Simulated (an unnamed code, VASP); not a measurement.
**BP in VASP and in the unnamed code**

```xyz
4
Lattice="3.2370 0.0000 0.0000 -1.6185 2.8034 0.0000 0.0000 0.0000 5.1819" Properties=species:S:1:pos:R:3 pbc="T T T"
B     1.4205    0.9345    2.5929
B     0.1980    1.8689    0.0020
P     1.8289    0.9345    4.5322
P    -0.2104    1.8689    1.9413
```

Change from the starting cell: mode 4 frozen in at -0.208 Å, strain +e along z and -e/2 along x and y -0.0233.

Alike in both runs: task single point; functional PBE; k mesh 12 × 12 × 6; occupations gaussian, width 0.05 eV; no spin polarisation.

|  | VASP | unnamed code |
| --- | --- | --- |
| version | VASP 6.6.1 | unnamed code |
| potentials or method | VASP PAW PBE potentials, release 64 (B, P) | scalar-relativistic, plane waves, PAW |
| plane-wave cutoff (eV) | 520 | 520 |
| valence electrons in the cell | 16 | 16 |

```csv
,VASP,unnamed code,unnamed code less VASP
gap on the k mesh at the Fermi level (eV),0.97,0.98,+0.006
least direct gap on the mesh (eV),2.54,2.54,+0.004
pressure (GPa),-1.2,-1.0,+0.21
largest component of the traceless stress (GPa),8.88,8.87,-0.010
rms of the force components (eV/Å),0.480,0.479,-0.0006
```

Atom by atom the forces differ by 0.001 eV/Å (rms over components).

Caveats: forces of over 1 eV/Å show positions far from the minimum, so gaps and moduli don't describe the material at rest. A k mesh can miss the band edges.

Run times:

- unnamed code: 56 s of wall time on 1 thread of an Arm Neoverse N1, started by `dft run input.yaml --threads 1 --pin off --max-ram 2048MiB --backend cpu --events-out ev --progress --plain --runs-dir out`.

Each time is that of a single run on a shared host, so it is rough. A time includes anything else that the run computed. The unnamed code was a development build.
